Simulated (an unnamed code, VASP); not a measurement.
## Mo2H: VASP beside the unnamed code

```
Mo H
1.0
     2.22583   -1.48193   -0.03231
     2.22583    1.48193   -0.03231
    -0.49090    0.00000    4.44396
Mo H
2 1
Direct
  0.77026 0.77026 0.73214
  0.22974 0.22974 0.26786
  0.50000 0.50000 0.00000
```

Alike in both runs: task relaxation of cell and atoms; functional PBE; k mesh 8 × 8 × 4; occupations gaussian, width 0.1 eV; no spin polarisation.

```csv
,VASP,unnamed code
version,VASP 6.6.1,unnamed code
potentials or method,"VASP PAW PBE potentials, release 64 (Mo_sv, H)","scalar-relativistic, plane waves, PAW"
plane-wave cutoff (eV),600,420
valence electrons in the cell,29,29
```

VASP gave:

- gap on the k mesh at the Fermi level, each at its own relaxed structure (eV): none
- relaxed volume (Å³/atom): 11.33
- relaxed cell length with the largest relative difference (Å): 4.793
- energy change over the relaxation (meV/atom): -261

**Question.** What did the unnamed code give for the same quantities?

**Answer.** gap on the k mesh at the Fermi level, each at its own relaxed structure (eV): none; relaxed volume (Å³/atom): 11.31; relaxed cell length with the largest relative difference (Å): 4.774; energy change over the relaxation (meV/atom): -256.

A gap of «none» marks a metal or a gap that the smearing closes.

Caveats: the volume moved by over 15 % (VASP). PBE usually gives volumes a little too large and moduli too small. Zero-point motion and thermal expansion aren't in these numbers.

How long it took:

- unnamed code: 18 s of wall time on 1 thread (processor not recorded), started by `dft run input.yaml --threads 1 --pin off --max-ram 1331MiB --backend cpu --events-out ev --progress --plain --runs-dir out`.

Each time is that of a single run on a host shared with other jobs, which can slow it. The unnamed code's time covers its whole relaxation, of 7 steps. The unnamed code was a development build. These times show the scale of the cost.
